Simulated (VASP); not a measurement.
Runs of VASP 6.6.1 on GaAs. Symmetry: P6_3mc, No. 186, hexagonal system. The conventional cell has a = 3.994 Å, b = 3.994 Å, c = 6.586 Å, α = 90.00°, β = 90.00°, γ = 120.00°. Around As (site symmetry 3m) lie 4 Ga at 2.45 to 2.46 Å. Ga (site symmetry 3m) has 4 As at 2.45 to 2.46 Å as nearest neighbours. Measurements of this composition are mostly on another form, of space group No. 216.

```tsv
task	level	spin	cell	k mesh	cutoff (eV)	gap on the mesh (eV)	pressure (GPa)	relaxed volume (Å³/atom)	largest force (eV/Å)
relaxation of cell and atoms	RPBE	off	relaxed	8 × 8 × 4	600	0.07	0.0	24.49	-
relaxation of cell and atoms	BLYP	off	relaxed	8 × 8 × 4	600	none	0.0	25.27	-
band structure	RPBE	off	as given	8 × 8 × 4	520	0.60	-	-	-
band structure	BLYP	off	as given	8 × 8 × 4	520	0.35	6.6	-	(a)
relaxation of cell and atoms	PBEsol+D3	off	relaxed	8 × 8 × 4	600	0.54	0.0	22.32	-
relaxation of cell and atoms	revPBE	off	relaxed	8 × 8 × 4	600	0.09	0.0	24.28	-
band structure	PBEsol	SOC, no magnetisation	as given	6 × 6 × 3	520	-	-0.2	-	0.01
band structure	revPBE	off	as given	8 × 8 × 4	520	0.56	-	-	-
relaxation of cell and atoms	PBEsol+D3(BJ)	off	relaxed	8 × 8 × 4	600	0.65	0.0	22.02	-
band structure	PW91	off	as given	8 × 8 × 4	520	(b)	-	-	-
```

Alike in all rows: potentials or basis VASP PAW PBE potentials, release 64 (As, Ga_d); smearing fermi-dirac 0.05 eV.

Question: Estimate the missing entries.

Answer: (a) 0.02; (b) 0.46.

Caveats: the PAW data sets were made with another functional, which shifts forces and pressure a little; this crystal is a semiconductor, whose small gap the functional closes, so the metal is an error of the method (some runs).

A k mesh can miss the band edges, and rows without SOC leave out spin-orbit coupling on As, Ga.

A gap of «none» marks a metal or a gap under the smearing width.

Runs at the PBE level aren't shown here.

Run times: 10 timed runs behind this (inputs of 4 atoms) needed 3 to 11 min of wall time each (median 3.9 min), on one MPI rank of Intel Xeon Platinum 8488C (Sapphire Rapids) or Intel Xeon Platinum 8559C (Emerald Rapids). For example: BLYP band structure, 3 min; RPBE band structure, 3.8 min; PBEsol+D3(BJ) cell relaxation, 3.9 min; RPBE cell relaxation, 3.9 min; revPBE cell relaxation, 4.5 min; PBEsol band structure with spin-orbit coupling, 11 min. Launch command of the longest: `mpirun -np 1 vasp_ncl > vasp.out`. This isn't a like-for-like benchmark. The hosts were shared, so the times are rough.
